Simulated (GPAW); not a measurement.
# Ti2Mo3 in GPAW: reference runs

Aim: a first look at Ti2Mo3 with PBE, on the cell as given.

Program: GPAW 26.7.0. These are calculated values, not measurements. Logs are shortened: lines on timing, memory, paths and dates and some standing lists are left out, and cuts for length are marked. The log counts tension as positive stress, the text compression.

## (1) The cell of the first run

The cell holds a slab with vacuum, 5 atoms: a = 2.848 Å, b = 2.848 Å, c = 23.501 Å, α = 90.00°, β = 90.00°, γ = 111.95°.

## (2) Single point, PBE (the (0 0 1) slab of TiMo, cut from the database cell, not relaxed)

Contents of run.py:

```python
import numpy as np
from ase import Atoms
from ase.dft.bandgap import bandgap
from ase.io import write
from ase.units import Bohr
from gpaw import GPAW, PW
from gpaw.elf import elf_from_dft_calculation

atoms = Atoms(['Mo', 'Ti', 'Mo', 'Ti', 'Mo'],
              cell=[[2.8479936316, 0, 0.0],
                    [-1.0646527624, 2.6415113517, 0.0],
                    [0.0, 0.0, 23.5014430068]],
              scaled_positions=[[0.0, 0.0, 0.3191293402],
                                [0.5, 0.5, 0.4095646701],
                                [0.0, 0.0, 0.5],
                                [0.5, 0.5, 0.5904353299],
                                [0.0, 0.0, 0.6808706598]],
              pbc=True)
atoms.pbc = (True, True, False)

calc = GPAW(mode=PW(450),
            xc='PBE',
            kpts={'size': (10, 10, 1), 'gamma': True},
            occupations={'name': 'fermi-dirac', 'width': 0.05},
            nbands=58,
            convergence={'density': 1e-05, 'energy': 1e-05},
            maxiter=150,
            poissonsolver={'dipolelayer': 'xy'},
            txt='gpaw.txt')
atoms.calc = calc
energy = atoms.get_potential_energy()
forces = atoms.get_forces()
calc.write('gs.gpw')
write('result.traj', atoms)
print(f'Energy: {energy:.6f} eV')
print('Forces (eV/A):')
print(forces.round(4))
print('Fermi level:', round(calc.get_fermi_level(), 4), 'eV')
print(f'Gap: {bandgap(calc)[0]:.4f} eV, direct: {bandgap(calc, direct=True)[0]:.4f} eV')

v = calc.get_electrostatic_potential().mean(axis=(0, 1))
z = np.arange(len(v)) * atoms.cell[2, 2] / len(v)
ef = calc.get_fermi_level()
np.savetxt('planar.dat', np.c_[z, v], fmt='%.4f')
below, above = np.interp([1.5, atoms.cell[2, 2] - 1.5], z, v) - ef
print(f'Work functions: bottom {below:.4f} eV, top {above:.4f} eV')
print('Dipole moment:', *calc.get_dipole_moment().round(5), 'e A')

# fields on the real-space grid
write('density.cube', atoms, data=calc.get_pseudo_density() * Bohr**3)
write('potential.cube', atoms, data=calc.get_electrostatic_potential())
write('elf.cube', atoms, data=elf_from_dft_calculation(calc).data)
```

Potentials or basis: GPAW PAW data sets (gpaw-data 1.2.1), pw.

On the command line:

```console
OMP_NUM_THREADS=1 python run.py
```

gpaw.txt:

```text
__  _  _
 | _ |_)|_||  |
 |__||  | ||/\| - 26.7.0

Input parameters:
  mode=PW(ecut=450.00000000000006),
  convergence={'density': 1e-05, 'energy': 1e-05},
  kpts=MonkhorstPack(size=(10, 10, 1), gamma=True),
  maxiter=150,
  nbands=58,
  occupations=Occupations(name='fermi-dirac', width=0.05),
  poissonsolver=PoissonSolver(dipolelayer='xy'),
  xc=XC(name='PBE')

Diagonalizing LCAO Hamiltonian
Converting LCAO to pw mode

       Mo

          Ti

       Mo

          Ti

       Mo

Atoms  # Å, Bohr magnetons
|   | symbol |        x |        y |         z |    initial magnetic moments |
|---|--------|----------|----------|-----------|-----------------------------|
| 0 |     Mo | 0.000000 | 0.000000 |  7.500000 | ( 0.0000,  0.0000,  0.0000) |
| 1 |     Ti | 0.891670 | 1.320756 |  9.625361 | ( 0.0000,  0.0000,  0.0000) |
| 2 |     Mo | 0.000000 | 0.000000 | 11.750722 | ( 0.0000,  0.0000,  0.0000) |
| 3 |     Ti | 0.891670 | 1.320756 | 13.876082 | ( 0.0000,  0.0000,  0.0000) |
| 4 |     Mo | 0.000000 | 0.000000 | 16.001443 | ( 0.0000,  0.0000,  0.0000) |

Unit cell  # Å
| periodic |         x |        y |         z |   lengths |     angles |
|----------|-----------|----------|-----------|-----------|------------|
|      yes |  2.847994 | 0.000000 |  0.000000 |  2.847994 |  90.000000 |
|      yes | -1.064653 | 2.641511 |  0.000000 |  2.847994 |  90.000000 |
|       no |  0.000000 | 0.000000 | 23.501443 | 23.501443 | 111.951743 |

Number of symmetries: 8
Symmetry operations  # r_c * U_cc + t_c -> r_c
|   | kind |            matrix            |
|---|------|------------------------------|
| 0 |  E   |  1, 0, 0,  0, 1, 0,  0, 0, 1 |
| 1 |  σ   |  1, 0, 0,  0, 1, 0,  0, 0,-1 |
| 2 |  σ   |  0, 1, 0,  1, 0, 0,  0, 0, 1 |
| 3 |  C2  |  0, 1, 0,  1, 0, 0,  0, 0,-1 |
| 4 |  σ   |  0,-1, 0, -1, 0, 0,  0, 0, 1 |
| 5 |  C2  |  0,-1, 0, -1, 0, 0,  0, 0,-1 |
| 6 |  C2  | -1, 0, 0,  0,-1, 0,  0, 0, 1 |
| 7 |  i   | -1, 0, 0,  0,-1, 0,  0, 0,-1 |

BZ-sampling:
  Number of BZ points: 100
  Number of IBZ points: 31

  Monkhorst-Pack size: [10, 10, 1]
  Monkhorst-Pack shift: [0.05, 0.05, 0.0]

K-points  # in reciprocal-cell coordinates
|     |                                coordinates |     weight |
|-----|--------------------------------------------|------------|
|   0 | (  0.00000000,   0.00000000,   0.00000000) | 0.01000000 |
|   1 | (  0.10000000,  -0.10000000,   0.00000000) | 0.02000000 |
|   2 | (  0.10000000,   0.00000000,   0.00000000) | 0.04000000 |
|   3 | (  0.10000000,   0.10000000,   0.00000000) | 0.02000000 |
|   4 | (  0.20000000,  -0.20000000,   0.00000000) | 0.02000000 |
|   5 | (  0.20000000,  -0.10000000,   0.00000000) | 0.04000000 |
|   6 | (  0.20000000,   0.00000000,   0.00000000) | 0.04000000 |
|   7 | (  0.20000000,   0.10000000,   0.00000000) | 0.04000000 |
|   8 | (  0.20000000,   0.20000000,   0.00000000) | 0.02000000 |
|   9 | (  0.30000000,  -0.30000000,   0.00000000) | 0.02000000 |
| ... |                                            |            |
|  30 | (  0.50000000,   0.50000000,   0.00000000) | 0.01000000 |

Plane wave coefficients: 3886
Cutoff: 450.00000000000006 eV

Spin-components: 1 (collinear spins)
Bands:           58
Projectors:      30
Spin-degeneracy: 2
Datatype:        complex128

Parallelization:
  kpt:    1
  domain: 1
  band:   1

Density:
  Valence electrons: 66.0
  Components: 1
  Grid points: [ 14  14 120]
  Charge: 0.0  # |e|

Potential:
  Grid points: [ 14  14 120]

species:
  Mo:
    name:    Molybdenum
    Z:       42.0
    valence: 14
    core:    28
    charge:  0.0  # [|e|]
    compensation charges:
      type: gauss
      rc: 0.38  # [Å]
      lmax: 2
    cutoffs:
      filter: 2.16  # [Å]
      core: 1.42  # [Å]
    projectors
    | kind |    occ | energy [eV] | rcut [Å] |
    |------|--------|-------------|----------|
    |   4s |  2.000 |     -64.307 |    1.238 |
    |   5s |  1.000 |      -4.084 |    1.238 |
    |   4p |  6.000 |     -38.491 |    1.296 |
    |   5p |  0.000 |      -1.044 |    1.296 |
    |   4d |  5.000 |      -3.754 |    1.296 |
    |    d |        |      23.458 |    1.296 |

    Using partial waves for Mo as LCAO basis

  Ti:
    name:    Titanium
    Z:       22.0
    valence: 12
    core:    10
    charge:  0.0  # [|e|]
    compensation charges:
      type: gauss
      rc: 0.38  # [Å]
      lmax: 2
    cutoffs:
      filter: 2.23  # [Å]
      core: 1.02  # [Å]
    projectors
    | kind |    occ | energy [eV] | rcut [Å] |
    |------|--------|-------------|----------|
    |   3s |  2.000 |     -62.623 |    1.270 |
    |   4s |  2.000 |      -4.466 |    1.270 |
    |   3p |  6.000 |     -38.862 |    1.058 |
    |   4p |  0.000 |      -1.466 |    1.058 |
    |   3d |  2.000 |      -4.258 |    1.058 |
    |    d |        |      22.953 |    1.058 |

    Using partial waves for Ti as LCAO basis

Reference energy: -376850.246458  # eV

eigensolver:
  PPCG
  Converge bands: occupied
  niter=2

density mixing:
  MSR1-Mixer
  Pratt-step length: 0.05
  Maximum mixing coefficient: 0.75
  Old densities: 10
  SVD Regularization: 0.005
  Good broyden scale: 1.0
  Trust region scale: 1.0
  Backstep threshold: 4.0
  History deletion threshold: 6.0
  Fourier metric: weight=20.0, sigma=0.015

occupation numbers:
  Fermi-Dirac:
    width: 0.0500  # eV

<gpaw.new.pw.poisson.DipoleLayerPWPoissonSolver object>
xc functional:
  name: PBE with 2 nearest neighbor stencil

convergence criteria:
- Maximum integral of absolute [dens]ity change: 1e-05 electrons / valence electron
- Maximum [total energy] change in last 3 cyles: 1e-05 eV / valence electron
- Maximum integral of absolute [eigenst]ate change: 4e-08 eV^2 / valence electron
maximum number of iterations: 150

SCF iterations
|iter     | |      energy | eigst |  dens |
|---------|-|-------------|-------|-------|
|iter:   1| |  -53.823338 | +0.42 |       |
|iter:   2| |  -51.965211 | -0.84 | -0.79 |
|iter:   3| |  -47.288563 | -1.40 | -0.91 |
|iter:   4| |  -45.870098 | -1.68 | -1.09 |
|iter:   5| |  -45.014905 | -1.63 | -1.23 |
|iter:   6| |  -44.668730 | -1.59 | -1.44 |
|iter:   7| |  -44.667534 | -2.88 | -1.84 |
|iter:   8| |  -44.675486 | -2.89 | -2.01 |
|iter:   9| |  -44.675288 | -3.82 | -2.62 |
|iter:  10| |  -44.675206c| -4.45 | -2.95 |
|iter:  11| |  -44.675223c| -5.09 | -3.18 |
|iter:  12| |  -44.675187c| -5.92 | -3.64 |
|iter:  13| |  -44.675191c| -6.69 | -4.28 |
|iter:  14| |  -44.675191c| -7.21 | -4.66 |
|iter:  15| |  -44.675192c| -7.60c| -5.05c|

Converged in 15 steps
Energy contributions relative to reference atoms: (reference = -376850.246458)

Energy contributions:
  Kinetic:         -40.139924
  Coulomb:          23.335112
  Zero:             -0.848123
  External:          0.000000
  Xc:              -26.987199
  Entropy:          -0.070116
  Spinorbit:         0.000000
  ----------------------------
  Free energy:     -44.710250
  Extrapolated:    -44.675192

dipole moment: (-19.955828, -29.558873, 0.000009)  # |e|*Ang

Fermi level: 2.564
Eigenvalues  # (at kpt = [0.000, 0.000, 0.000])
| band index |      eig [eV] | occ [0-2] |
|------------|---------------|-----------|
|          0 |       -58.051 |     2.000 |
|        ... |               |           |
|         23 |        -0.995 |     2.000 |
|         24 |        -0.880 |     2.000 |
|         25 |         0.999 |     2.000 |
|         26 |         1.169 |     2.000 |
|         27 |         1.335 |     2.000 |
|         28 |         1.933 |     2.000 |
[... 8 lines left out ...]
|         37 |         3.783 |     0.000 |
|         38 |         4.184 |     0.000 |
|        ... |               |           |
|         57 |        15.251 |     0.000 |

No gap
No difference between direct/indirect transitions
vacuum-level: 7.314  # V
Workfunctions: 4.750, 4.750 eV (top, bottom)

Forces  # eV/Ang
|        x |        y |        z |
|----------|----------|----------|
| -0.00000 |  0.00000 |  0.15212 |  # Mo   0
|  0.00000 |  0.00000 | -0.24346 |  # Ti   1
|  0.00000 |  0.00000 |  0.00000 |  # Mo   2
| -0.00000 | -0.00000 |  0.24346 |  # Ti   3
| -0.00000 |  0.00000 | -0.15212 |  # Mo   4

# Writing to gs.gpw (mode='')
```

Run time: 3.1 min. Hardware: 1 thread of Intel Xeon Platinum 8259CL at 2.50GHz (Skylake/Cascade Lake), shared host; peak memory 0.31 GiB.

Results:

| Item | Value |
| --- | --- |
| Free energy | -44.7102 eV |
| Largest force | 0.243 eV/Å |
| Band gap on the k mesh | none (metal or under the smearing width) |
| Dipole across the slab | 0.00 e·Å |
| Work function of the upper face | 4.75 eV |
| Work function of the lower face | 4.75 eV |

Forces in eV/Å, atoms in the order of the input:
```
Mo   0.000  0.000  0.152
Ti   0.000  0.000 -0.243
Mo   0.000  0.000  0.000
Ti   0.000  0.000  0.243
Mo   0.000  0.000 -0.152
```
